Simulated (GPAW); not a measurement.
The system is Fe2Ge.

```
Ge Fe
1.0
     4.16363    0.00000    0.00000
    -2.08182    3.60581    0.00000
     0.00000    0.00000    2.62647
Ge Fe
1 2
Direct
  0.00000 0.00000 0.00000
  0.33333 0.66667 0.50000
  0.66667 0.33333 0.50000
```

The cell comes from a database or a generator and needn't be the stable form of this composition.

* Program: GPAW 26.7.0
* Task: relaxation of cell and atoms
* Functional: PBEsol
* Dispersion: D3
* Potentials or basis: PAW data sets generated in the run's folder for this functional
* Cutoff: 600 eV
* Basis: pw
* k mesh: 5 × 5 × 7
* Occupations: fermi-dirac, width 0.05 eV
* Spin: collinear spin, ferromagnetic start
* Starting moments: [0.0, 3.0, 3.0] μB

At the start: pressure -9.8 GPa; volume 13.14 Å³/atom.

Q: How do energy, volume and symmetry change on relaxing?

A: Over 7 steps the energy falls by 33.0 meV/atom and the volume is 12.04 Å³/atom (-8.4 %); space group P6/mmm (No. 191, to 0.05 Å); moment 4.09 μB per cell.

Step by step:
```tsv
step	energy change (eV)	largest force (eV/Å)	pressure (GPa)	volume (Å³)
1	0.0000	0.0000	-9.82	39.43
2	-0.0256	0.0000	-8.59	38.98
3	-0.0979	0.0000	0.23	36.19
4	-0.0984	0.0000	0.09	36.22
5	-0.1003	0.0000	-0.40	36.30
6	-0.1000	0.0000	-0.30	36.22
7	-0.0991	0.0000	-0.16	36.11
```

Final structure:
```yaml
crystal:
  lattice:
    - [4.01292, 0.00000, 0.00000]
    - [-2.00646, 3.47529, 0.00000]
    - [0.00000, 0.00000, 2.58921]
  atoms:
    - { symbol: Ge, position: [0.00000, 0.00000, 0.00000] }
    - { symbol: Fe, position: [0.33333, 0.66667, 0.50000] }
    - { symbol: Fe, position: [0.66667, 0.33333, 0.50000] }
```

Caveat: each step starts from the last one's moments, so a moment once lost doesn't come back; the real-space grid changes only in steps as the cell moves; pairwise dispersion overbinds metals, which lowers pressure and volume.

Time and hardware: the PBEsol+D3 cell relaxation behind this (3 atoms in its input) took 2.9 min of wall time on one thread of Arm Neoverse V1. The host was shared with other jobs, which can slow a run.
